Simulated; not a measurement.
A relaxation computed with an electronic-structure code, from input to last step.

```yaml
crystal:
  lattice:
    - [2.4358982051, 1.4063664845, 5.2872435223]
    - [-2.4358982051, 1.4063664845, 5.2872435223]
    - [0.0, -2.8127329688, 5.2872435224]
  atoms:
    - { symbol: Sc, position: [0.0, 0.0, 0.0] }
    - { symbol: Sc, position: [0.5, 0.5, 0.5] }
    - { symbol: B, position: [0.25, 0.25, 0.25] }
    - { symbol: B, position: [0.75, 0.75, 0.75] }
    - { symbol: O, position: [0.9615861999, 0.5384138001, 0.25] }
    - { symbol: O, position: [0.25, 0.9615861999, 0.5384138001] }
    - { symbol: O, position: [0.5384138001, 0.25, 0.9615861999] }
    - { symbol: O, position: [0.0384138001, 0.4615861999, 0.75] }
    - { symbol: O, position: [0.75, 0.0384138001, 0.4615861999] }
    - { symbol: O, position: [0.4615861999, 0.75, 0.0384138001] }
basis:
  ecutwfc: 420
kpoints:
  mp_grid: { grid: [6, 6, 6] }
hamiltonian:
  xc: pbe
scf:
  occupations: { method: gaussian, width: 0.02 }
output:
  forces: true
  stress: true
  eigenvalues: true
relax:
  adjacent_minimum: "off"
  f_tol: 0.01
  max_steps: 30
  cell: { stress_tol: 0.1, fix: [volume] }
```

```bash
dft run input.yaml --threads 2 --pin off --max-ram 5120MiB --backend cpu --events-out ev --progress --plain --runs-dir out
```

These are results of an electronic-structure code, DFT PBE, scalar-relativistic, plane waves, PAW, not measurements.

The volume is held at 1.06 times that of the relaxed cell.

Of 4 frames 3 are shown, positions in Å and forces in eV/Å; the SCF threshold varies from step to step. Steps run on the plane waves of an earlier cell, with a Pulay correction in the pressure. The basis is chosen afresh for the last frame, the zero of the energies, and at times for earlier ones too; energy and pressure step there, also at an unchanged geometry.

```xyz
10
Lattice="2.4359 1.4064 5.2872 -2.4359 1.4064 5.2872 0.0000 -2.8127 5.2872" Properties=species:S:1:pos:R:3:forces:R:3 pbc="T T T" step=1 free_energy_over_end_meV_per_atom=1.22 pressure_GPa=-9.07
Sc    0.0000    0.0000    0.0000    0.0000    0.0000    0.0000
Sc    0.0000    0.0000    7.9309    0.0000    0.0000    0.0000
B     0.0000    0.0000    3.9654    0.0000    0.0000    0.0000
B     0.0000    0.0000   11.8963    0.0000    0.0000    0.0000
O     1.0308    1.4064    9.2527    0.3633    0.0000    0.0000
O    -1.7334    0.1895    9.2527   -0.1816    0.3146    0.0000
O     0.7025   -1.5959    9.2527   -0.1816   -0.3146    0.0000
O    -1.0308   -1.4064    6.6091   -0.3633    0.0000    0.0000
O     1.7334   -0.1895    6.6091    0.1816   -0.3146    0.0000
O    -0.7025    1.5959    6.6091    0.1816    0.3146    0.0000
10
Lattice="2.4260 1.4007 5.3305 -2.4260 1.4007 5.3305 0.0000 -2.8013 5.3305" Properties=species:S:1:pos:R:3:forces:R:3 pbc="T T T" step=2 free_energy_over_end_meV_per_atom=0.29 pressure_GPa=-8.23
Sc    0.0000    0.0000    0.0000    0.0000    0.0000    0.0000
Sc    0.0000    0.0000    7.9957    0.0000    0.0000    0.0000
B     0.0000    0.0000    3.9979    0.0000    0.0000    0.0000
B     0.0000    0.0000   11.9936    0.0000    0.0000    0.0000
O     1.0266    1.4007    9.3283    0.1614    0.0000    0.0000
O    -1.7263    0.1887    9.3283   -0.0807    0.1398    0.0000
O     0.6997   -1.5894    9.3283   -0.0807   -0.1398    0.0000
O    -1.0266   -1.4007    6.6631   -0.1614    0.0000    0.0000
O     1.7263   -0.1887    6.6631    0.0807   -0.1398    0.0000
O    -0.6997    1.5894    6.6631    0.0807    0.1398    0.0000
10
Lattice="2.4286 1.4022 5.3189 -2.4286 1.4022 5.3189 0.0000 -2.8044 5.3189" Properties=species:S:1:pos:R:3:forces:R:3 pbc="T T T" step=4 free_energy_over_end_meV_per_atom=0.00 pressure_GPa=-7.93
Sc    0.0000    0.0000    0.0000    0.0000    0.0000    0.0000
Sc    0.0000    0.0000    7.9783    0.0000    0.0000    0.0000
B     0.0000    0.0000    3.9891    0.0000    0.0000    0.0000
B     0.0000    0.0000   11.9674    0.0000    0.0000    0.0000
O     1.0324    1.4022    9.3080    0.0083    0.0000    0.0000
O    -1.7305    0.1930    9.3080   -0.0041    0.0072    0.0000
O     0.6981   -1.5951    9.3080   -0.0041   -0.0072    0.0000
O    -1.0324   -1.4022    6.6486   -0.0083    0.0000    0.0000
O     1.7305   -0.1930    6.6486    0.0041   -0.0072    0.0000
O    -0.6981    1.5951    6.6486    0.0041    0.0072    0.0000
```

Time: 16 s on 2 threads of Arm Neoverse V2, with other jobs on the host, peak memory 0.5 GiB.